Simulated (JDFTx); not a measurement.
# AlCu (P-1) in JDFTx: a series of runs

Runs on AlCu. Level: PBE+U. Tasks: single point.

Program: JDFTx 1.7.0 (patched build). These are calculated values, not measurements. Logs are shortened: lines on timing, memory, paths and dates and some standing lists are left out, and cuts for length are marked. The log counts tension as positive stress, the text compression.

### Step 1. The structure

The typed cell holds 10 atoms: a = 4.056 Å, b = 6.315 Å, c = 6.325 Å, α = 65.49°, β = 71.36°, γ = 71.44°.

The cell comes from a database or a generator and needn't be the stable form of this composition.

### Step 2. Single point, PBE+U

Input file AlCu.in:

```
include AlCu.lattice
coords-type Lattice
include AlCu.ionpos

ion-species pseudo/Cu.upf
ion-species pseudo/Al.upf
elec-cutoff 46 368
elec-ex-corr gga-PBE
kpoint-folding 2 1 1
elec-smearing Fermi 0.0018374661
elec-n-bands 68
add-U Cu d 0.110248
electronic-SCF nIterations 100 energyDiffThreshold 1e-09
electronic-minimize nIterations 30 energyDiffThreshold 1e-7
converge-empty-states yes
forces-output-coords Cartesian

dump-name run.$VAR
dump End Ecomponents EigStats BandEigs Kpoints Forces Stress RhoAtom
```

Input file AlCu.lattice:

```
lattice \
    7.6642035141     3.7989250844     3.8197119928 \
    0.0000000000    11.3131510230     3.9482418663 \
    0.0000000000     0.0000000000    10.6143478919
```

Input file AlCu.ionpos:

```
ion Cu     0.1090464200     0.2274545600     0.5543746400 1
ion Cu     0.8909535800     0.7725454400     0.4456253600 1
ion Cu     0.2603027900     0.7584930400     0.7241683700 1
ion Cu     0.7396972100     0.2415069600     0.2758316300 1
ion Cu     0.0000000000     0.0000000000     0.0000000000 1
ion Al     0.3768320900     0.0062290800     0.2394082900 1
ion Al     0.6231679100     0.9937709200     0.7605917100 1
ion Al     0.1548502900     0.5395164400     0.1504225900 1
ion Al     0.8451497100     0.4604835600     0.8495774100 1
ion Al     0.5000000000     0.5000000000     0.5000000000 1
```

Potentials or basis: PseudoDojo-SR-PBE-0.5-standard with smoothed tails.

Started as:

```bash
$ jdftx -c 1 -i AlCu.in -o AlCu.out
```

The program printed:

```text
*************** JDFTx 1.7.0 (patched build) ***************

Input parsed successfully to the following command list (including defaults):
[... the input with its defaults ...]

---------- Setting up symmetries ----------

Found 2 point-group symmetries of the bravais lattice
Found 2 space-group symmetries with basis
Applied RMS atom displacement 0 bohrs to make symmetries exact.

---------- Initializing the Grid ----------
R =
[       7.6642      3.79893      3.81971  ]
[            0      11.3132      3.94824  ]
[            0            0      10.6143  ]
unit cell volume = 920.331
G =
[   0.819809   -0.27529  -0.192619  ]
[          0   0.555388  -0.206589  ]
[          0          0   0.591952  ]
Minimum fftbox size, Smin = [  68  104  104  ]
Chosen fftbox size, S = [  70  108  108  ]

---------- Initializing tighter grid for wavefunction operations ----------
R =
[       7.6642      3.79893      3.81971  ]
[            0      11.3132      3.94824  ]
[            0            0      10.6143  ]
unit cell volume = 920.331
G =
[   0.819809   -0.27529  -0.192619  ]
[          0   0.555388  -0.206589  ]
[          0          0   0.591952  ]
Minimum fftbox size, Smin = [  48  76  76  ]
Chosen fftbox size, S = [  48  80  80  ]

---------- Exchange Correlation functional ----------
Initalized PBE GGA exchange.
Initalized PBE GGA correlation.

---------- Setting up pseudopotentials ----------
Width of ionic core gaussian charges (only for fluid interactions / plotting) set to 0

Reading pseudopotential file 'pseudo/Cu.upf':
  'Cu' pseudopotential, 'PBE' functional
  Generated using ONCVPSP code by D. R. Hamann
  19 valence electrons, 4 orbitals, 6 projectors, 1001 radial grid points, with lMax = 2
    3S    l: 0   occupation:  2.0   eigenvalue: -4.215294
    3P    l: 1   occupation:  6.0   eigenvalue: -2.651240
    3D    l: 2   occupation: 10.0   eigenvalue: -0.185165
    4S    l: 0   occupation:  1.0   eigenvalue: -0.169411
  Core radius for overlap checks: 1.70 bohrs.

Reading pseudopotential file 'pseudo/Al.upf':
  'Al' pseudopotential, 'PBE' functional
  Generated using ONCVPSP code by D. R. Hamann
  3 valence electrons, 2 orbitals, 6 projectors, 1001 radial grid points, with lMax = 2
    3S    l: 0   occupation:  2.0   eigenvalue: -0.284914
    3P    l: 1   occupation:  1.0   eigenvalue: -0.099668
  Core radius for overlap checks: 1.74 bohrs.

Initialized 2 species with 10 total atoms.

Folded 1 k-points by 2x1x1 to 2 k-points.

---------- Setting up k-points, bands, fillings ----------
No reducable k-points.
[... 33 lines left out ...]
SCF: Cycle:  1   F: -938.150325198472956   dF: -3.371e-02   |Residual|: 9.421e-02   |deigs|: 1.389e-02
	FillingsUpdate:  mu: +0.463644255  nElectrons: 110.000000
SCF: Cycle:  2   F: -938.162055047443573   dF: -1.173e-02   |Residual|: 4.028e-02   |deigs|: 5.180e-03
	FillingsUpdate:  mu: +0.462550000  nElectrons: 110.000000
SCF: Cycle:  3   F: -938.163231868840512   dF: -1.177e-03   |Residual|: 1.189e-02   |deigs|: 1.148e-03
	FillingsUpdate:  mu: +0.462654305  nElectrons: 110.000000
SCF: Cycle:  4   F: -938.163413744335912   dF: -1.819e-04   |Residual|: 5.777e-03   |deigs|: 6.594e-04
	FillingsUpdate:  mu: +0.462675713  nElectrons: 110.000000
SCF: Cycle:  5   F: -938.163434433925090   dF: -2.069e-05   |Residual|: 1.718e-03   |deigs|: 2.478e-04
	FillingsUpdate:  mu: +0.462643369  nElectrons: 110.000000
SCF: Cycle:  6   F: -938.163443880241175   dF: -9.446e-06   |Residual|: 9.462e-04   |deigs|: 9.131e-05
	FillingsUpdate:  mu: +0.462668831  nElectrons: 110.000000
SCF: Cycle:  7   F: -938.163446105527782   dF: -2.225e-06   |Residual|: 2.902e-04   |deigs|: 3.654e-05
[... 9 lines left out ...]
SCF: Cycle: 12   F: -938.163447926093568   dF: -3.455e-08   |Residual|: 4.732e-05   |deigs|: 1.039e-04
	FillingsUpdate:  mu: +0.462673752  nElectrons: 110.000000
SCF: Cycle: 13   F: -938.163447948861744   dF: -2.277e-08   |Residual|: 5.567e-05   |deigs|: 1.983e-04
	FillingsUpdate:  mu: +0.462673660  nElectrons: 110.000000
SCF: Cycle: 14   F: -938.163447953191735   dF: -4.330e-09   |Residual|: 7.586e-05   |deigs|: 6.690e-05
	FillingsUpdate:  mu: +0.462673413  nElectrons: 110.000000
SCF: Cycle: 15   F: -938.163447948003068   dF: +5.189e-09   |Residual|: 1.388e-04   |deigs|: 8.704e-05
	FillingsUpdate:  mu: +0.462673583  nElectrons: 110.000000
SCF: Cycle: 16   F: -938.163447959583777   dF: -1.158e-08   |Residual|: 5.092e-05   |deigs|: 3.205e-05
	FillingsUpdate:  mu: +0.462673739  nElectrons: 110.000000
SCF: Cycle: 17   F: -938.163447962340683   dF: -2.757e-09   |Residual|: 1.468e-05   |deigs|: 1.470e-05
	FillingsUpdate:  mu: +0.462673660  nElectrons: 110.000000
SCF: Cycle: 18   F: -938.163447962615237   dF: -2.746e-10   |Residual|: 1.241e-05   |deigs|: 9.816e-06
	FillingsUpdate:  mu: +0.462673591  nElectrons: 110.000000
SCF: Cycle: 19   F: -938.163447962702776   dF: -8.754e-11   |Residual|: 1.252e-05   |deigs|: 7.541e-06
SCF: Converged (|Delta E|<1.000000e-09 for 2 iters).

Setting wave functions to eigenvectors of Hamiltonian
Converging empty states (this may take a while):
EmptyStates: None of the convergence criteria satisfied.
|deigs|: 5.994e-04

# Stress tensor in Cartesian coordinates [Eh/a0^3]:
[ -8.94315e-05  0.000112077  -5.0991e-05  ]
[  0.000112077  -0.00026089 -0.000223239  ]
[  -5.0991e-05 -0.000223239  0.000118075  ]

# Ionic positions in lattice coordinates:
ion Cu   0.109046420000000   0.227454560000000   0.554374640000000 1
ion Cu   0.890953580000000   0.772545440000000   0.445625360000000 1
ion Cu   0.260302790000000   0.758493040000000   0.724168370000000 1
ion Cu   0.739697210000000   0.241506960000000   0.275831630000000 1
ion Cu   0.000000000000000   0.000000000000000   0.000000000000000 1
ion Al   0.376832090000000   0.006229080000000   0.239408290000000 1
ion Al   0.623167910000000   0.993770920000000   0.760591710000000 1
ion Al   0.154850290000000   0.539516440000000   0.150422590000000 1
ion Al   0.845149710000000   0.460483560000000   0.849577410000000 1
ion Al   0.500000000000000   0.500000000000000   0.500000000000000 1

# Forces in Cartesian coordinates:
force Cu   0.000902054714381   0.004201783389112   0.001940098175427 1
force Cu  -0.000902054714381  -0.004201783389112  -0.001940098175427 1
force Cu   0.004152453645362  -0.003749917905271  -0.006835997316942 1
force Cu  -0.004152453645362   0.003749917905271   0.006835997316942 1
force Cu   0.000000000000000   0.000000000000000   0.000000000000000 1
force Al  -0.001572924474661   0.006582521560860   0.005303270875797 1
force Al   0.001572924474661  -0.006582521560860  -0.005303270875797 1
force Al  -0.000826954240476  -0.000365969082065   0.000327921308941 1
force Al   0.000826954240476   0.000365969082065  -0.000327921308941 1
force Al   0.000000000000000   0.000000000000000   0.000000000000000 1

# Energy components:
   Eewald =     -464.9939611643837338
       EH =      420.0584272570865778
     Eloc =    -1067.0648092804603948
      Enl =     -164.9655236399427167
      Exc =     -122.2050407775476515
 Exc_core =       21.6075212147110278
       KE =      439.3685037792008075
        U =        0.0322241187580768
-------------------------------------
     Etot =     -938.1626584925778616
       TS =        0.0007894701249506
-------------------------------------
        F =     -938.1634479627027758

IonicMinimize: Iter:   0  F: -938.163447962702776  |grad|_K:  3.417e-03
IonicMinimize: None of the convergence criteria satisfied after 0 iterations.

#--- Lowdin population analysis ---
# oxidation-state Cu +0.642 +0.642 +0.638 +0.638 +0.595
# oxidation-state Al -0.570 -0.570 -0.437 -0.437 -0.443

Dumping 'run.eigStats' ...
	eMin: -3.700265 at state 1 ( [ +0.500000 +0.000000 +0.000000 ] spin 0 )
	HOMO: +0.457460 at state 0 ( [ +0.000000 +0.000000 +0.000000 ] spin 0 )
	mu  : +0.462673
	LUMO: +0.467882 at state 1 ( [ +0.500000 +0.000000 +0.000000 ] spin 0 )
	eMax: +0.746277 at state 1 ( [ +0.500000 +0.000000 +0.000000 ] spin 0 )
	HOMO-LUMO gap: +0.010422
	Optical gap  : +0.031248 at state 1 ( [ +0.500000 +0.000000 +0.000000 ] spin 0 )
WARNING: the last solve of the electrons (or of bands or displaced states from it) ended unconverged.
Done!
[note: the HOMO, LUMO and gaps printed at the end count levels as full or empty at half filling, so they show a gap where a level is partly filled]
```

Wall time 3.8 min (1 thread of Arm Neoverse V1, shared host); peak memory 0.37 GiB.

These settings aren't checked as converged: the numbers below hold their error.

Results:

```yaml
Free_energy: -25528.7279 eV
Pressure: 2.3 GPa
Largest_force: 0.454 eV/Å
Band_gap_on_the_k_mesh: none (metal or under the smearing width)
Loewdin_charges: Cu +0.64, +0.59; Al -0.57, -0.44 e
```

Caveat: the k mesh is coarse (spacing up to 1.12 Å⁻¹), so the values aren't converged; the atomic charges don't sum to the cell's charge; the empty levels aren't tightly converged; U without spin polarisation on a metal has little footing; the U is typed as a test and isn't derived for this compound.

### Step 3. Single point, PBE+U

AlCu.in: that of step 2 with these lines changed.

```diff
@@ -11,3 +11,3 @@
 elec-n-bands 68
-add-U Cu d 0.110248
+add-U Cu d 0.146997
 electronic-SCF nIterations 100 energyDiffThreshold 1e-09
```

AlCu.lattice is that of step 2.

AlCu.ionpos is that of step 2.

Potentials or basis: PseudoDojo-SR-PBE-0.5-standard with smoothed tails.

Started as:

```bash
$ jdftx -c 1 -i AlCu.in -o AlCu.out
```

Wall time 3.7 min (1 thread of Arm Neoverse V1, shared host); peak memory 0.38 GiB.

The run converged, but some of its settings lie outside the range that counts as converged, so its numbers aren't taken as properties of the crystal.

What came out:

| Item | Value |
| --- | --- |
| Free energy | -25528.4447 eV |
| Pressure | 2.3 GPa |
| Largest force | 0.455 eV/Å |
| Band gap on the k mesh | none (metal or under the smearing width) |
| Loewdin charges | Cu +0.64, +0.63, +0.59; Al -0.56, -0.43, -0.44 e |

Caveat: the k mesh is coarse (spacing up to 1.12 Å⁻¹), so the values aren't converged; the atomic charges don't sum to the cell's charge; U without spin polarisation on a metal has little footing; the U is typed as a test and isn't derived for this compound.

(Part 1 of 2 ends here.)
